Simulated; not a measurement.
**IrOsRu: what symmetry allows forces and stress to be**

```yaml
crystal:
  lattice:
    - [2.72726, 0.00000, 0.00000]
    - [-1.36363, 2.36187, 0.00000]
    - [0.00000, 0.00000, 6.67351]
  atoms:
    - { symbol: Ru, position: [0.33333, 0.66667, 0.66111] }
    - { symbol: Os, position: [0.66667, 0.33333, 0.33812] }
    - { symbol: Ir, position: [0.04763, 0.09526, 0.00077] }
```

These are results of DFT PBEsol, scalar-relativistic, plane waves, PAW, not measurements.

Plane waves to 420 eV, a k mesh through Γ of 18×18×6 on the computed 3-atom cell and Gaussian smearing (0.10 eV); no spin polarisation.

This distorted cell has space group Cm, with 2 operations.

Task: Without a calculation: in which directions can each atom feel a force?

Result: A force must be left unchanged by every operation that keeps its atom in place, so it lies in the space that those operations leave fixed. Atoms that the group maps onto each other feel forces of one size.
| atom | site symmetry | operations at the site | equivalent to atom | allowed force (Cartesian) |
| --- | --- | --- | --- | --- |
| Ru1 | m | 2 | 1 | in the plane normal to (1.00, 0.00, 0.00) |
| Os2 | m | 2 | 2 | in the plane normal to (1.00, 0.00, 0.00) |
| Ir3 | m | 2 | 3 | in the plane normal to (1.00, 0.00, 0.00) |

That leaves 6 independent force components of 9, tied by 2 conditions that the forces sum to zero, so 4 remain. A relaxation in this cell that keeps the symmetry moves the atoms in these directions alone.

Task: And the stress tensor?

Result: It must be invariant under the point group, which leaves 4 independent components: xz, xy vanish.

Task: Do the computed values obey this?

Result: Yes. Forces (eV/Å):
```
Ru1  0.000  0.427 -0.196
Os2  0.000  0.436  0.213
Ir3  0.000 -0.863 -0.017
```

Stress (GPa, compression positive, xx yy zz yz xz xy): -13.69 -13.15 -10.23 -0.59 0.00 0.00. The program imposes the same operations on density, forces and stress, so this confirms the analysis and is no independent test of the calculation.

Spin–orbit coupling is left out, which can shift energies with elements as heavy as these.

The PBEsol single point behind this (3 atoms in its input) took 1.8 min of wall time on one thread (processor not recorded). Launch command: `dft run input.yaml --threads 1 --pin off --max-ram 1331MiB --backend cpu --events-out ev --progress --plain --runs-dir out`. The program was a development build.
